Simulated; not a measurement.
Molecular dynamics on a 2×2×2 supercell (16 atoms) of SbAs (R-3m), relaxed with r2SCAN. Forces come from PBEsol: Langevin thermostat and barostat (NPT), 1700 K, steps of 1 fs. Classical nuclei, no spin polarisation; a few dozen steps show the first response, not equilibrium.

```yaml
crystal:
  lattice:
    - [4.086183006, 2.3591588584, 6.7666202043]
    - [-4.086183006, 2.3591588584, 6.7666202043]
    - [0.0, -4.7183177169, 6.7666202043]
  atoms:
    - { symbol: Sb, position: [0.25, 0.25, 0.25] }
    - { symbol: As, position: [0.0, 0.0, 0.0] }
    - { symbol: Sb, position: [0.25, 0.25, 0.75] }
    - { symbol: As, position: [0.0, 0.0, 0.5] }
    - { symbol: Sb, position: [0.25, 0.75, 0.25] }
    - { symbol: As, position: [0.0, 0.5, 0.0] }
    - { symbol: Sb, position: [0.25, 0.75, 0.75] }
    - { symbol: As, position: [0.0, 0.5, 0.5] }
    - { symbol: Sb, position: [0.75, 0.25, 0.25] }
    - { symbol: As, position: [0.5, 0.0, 0.0] }
    - { symbol: Sb, position: [0.75, 0.25, 0.75] }
    - { symbol: As, position: [0.5, 0.0, 0.5] }
    - { symbol: Sb, position: [0.75, 0.75, 0.25] }
    - { symbol: As, position: [0.5, 0.5, 0.0] }
    - { symbol: Sb, position: [0.75, 0.75, 0.75] }
    - { symbol: As, position: [0.5, 0.5, 0.5] }
kpoints:
  mp_grid: { grid: [2, 2, 2] }
hamiltonian:
  xc: pbesol
scf:
  occupations: { method: fermi_dirac, width: 0.146 }
md:
  ensemble: npt_langevin
  temperature: 1700
  timestep: 1.0
  n_steps: 30
  initial_velocities: maxwell_boltzmann
  seed: 5722
```

Run as `dft run input.yaml --threads 4 --pin off --max-ram 3686MiB --backend cpu --events-out ev --progress --plain --runs-dir out`. It took 4.2 min on 4 threads of Arm Neoverse V1, with other jobs on the host, load about 0.9 per core; peak host memory 1.9 GiB.

```
step  t (fs)  T (K)  free energy F from step 0 (meV/atom)  kinetic energy (meV/atom)  pressure (GPa)  volume (Å³/atom)  largest force (eV/Å)
   0       0   1594                                   0.0                      206.0           -1.15             24.46                  0.00
   1       1   1697                                   0.1                      219.4           -1.10             24.46                  0.06
   2       2   1769                                   0.5                      228.6           -1.06             24.47                  0.12
   3       3   1857                                   1.0                      240.1           -1.00             24.47                  0.18
   4       4   1831                                   1.7                      236.6           -0.99             24.47                  0.24
   5       5   1911                                   2.6                      247.1           -0.92             24.47                  0.29
   6       6   1839                                   3.8                      237.7           -0.95             24.48                  0.34
   7       7   1783                                   5.2                      230.5           -0.96             24.49                  0.39
   8       8   1792                                   6.7                      231.6           -0.93             24.50                  0.45
   9       9   1767                                   8.3                      228.4           -0.91             24.50                  0.50
  10      10   1703                                  10.1                      220.2           -0.91             24.51                  0.54
  11      11   1697                                  12.0                      219.3           -0.88             24.52                  0.59
  12      12   1570                                  13.9                      202.9           -0.92             24.53                  0.63
  13      13   1563                                  15.9                      202.0           -0.90             24.55                  0.66
  14      14   1603                                  17.9                      207.3           -0.84             24.56                  0.69
  15      15   1579                                  20.0                      204.1           -0.81             24.57                  0.72
  16      16   1605                                  22.1                      207.5           -0.76             24.59                  0.75
  17      17   1384                                  24.3                      178.9           -0.83             24.60                  0.78
  18      18   1316                                  26.5                      170.1           -0.82             24.61                  0.82
  19      19   1250                                  28.8                      161.5           -0.81             24.62                  0.86
  20      20   1287                                  31.1                      166.4           -0.73             24.62                  0.89
  21      21   1208                                  33.3                      156.2           -0.71             24.63                  0.93
  22      22   1234                                  35.5                      159.6           -0.61             24.63                  0.96
  23      23   1194                                  37.7                      154.4           -0.56             24.63                  1.00
  24      24   1243                                  40.0                      160.7           -0.45             24.63                  1.03
  25      25   1187                                  42.2                      153.4           -0.40             24.63                  1.06
  26      26   1199                                  44.5                      154.9           -0.32             24.63                  1.08
  27      27   1154                                  46.9                      149.2           -0.29             24.64                  1.11
  28      28   1021                                  49.3                      131.9           -0.31             24.66                  1.15
  29      29    935                                  51.6                      120.8           -0.31             24.67                  1.20
  30      30    935                                  53.9                      120.9           -0.25             24.68                  1.25
```

The temperature starts at 1594 K, is lowest at step 29 (935 K, 29 fs) and ends at 935 K. The thermostat hasn't had time to restore it. The atoms start on their lattice sites with kinetic energy alone, so much of it first passes into potential energy.

Positions (Å) and forces (eV/Å) at step 30:
```
cell (Å): 4.098 2.366 6.786; -4.098 2.366 6.786; 0.000 -4.732 6.786
Sb  -0.222   0.018   5.226     0.888  -0.737  -0.071
As  -0.002  -0.070  -0.002    -0.037   0.359  -0.010
Sb   0.048  -2.361   8.428     0.057  -0.247   0.578
As  -0.077  -2.424   3.392    -0.357   0.347  -0.206
Sb  -1.870   1.167   8.509    -0.512   0.273  -0.027
As  -2.103   1.293   3.428    -0.078  -0.818   0.202
Sb  -2.133  -1.240  11.789     0.541   0.853   0.129
As  -2.205  -1.221   6.877     0.260   0.199  -0.462
Sb   2.163   1.276   8.391    -0.184  -0.628   0.091
As   2.050   1.254   3.211    -0.671  -0.337   0.754
Sb   1.979  -1.080  11.779     0.860  -0.509   0.339
As   1.922  -1.284   6.946     0.270   0.911  -0.819
Sb   0.111   2.360  11.994    -0.213  -0.045  -0.439
As  -0.183   2.399   6.710     0.251  -0.251   0.058
Sb   0.035  -0.218  15.335    -0.355   0.759  -0.050
As   0.086   0.042  10.188    -0.720  -0.129  -0.067
```
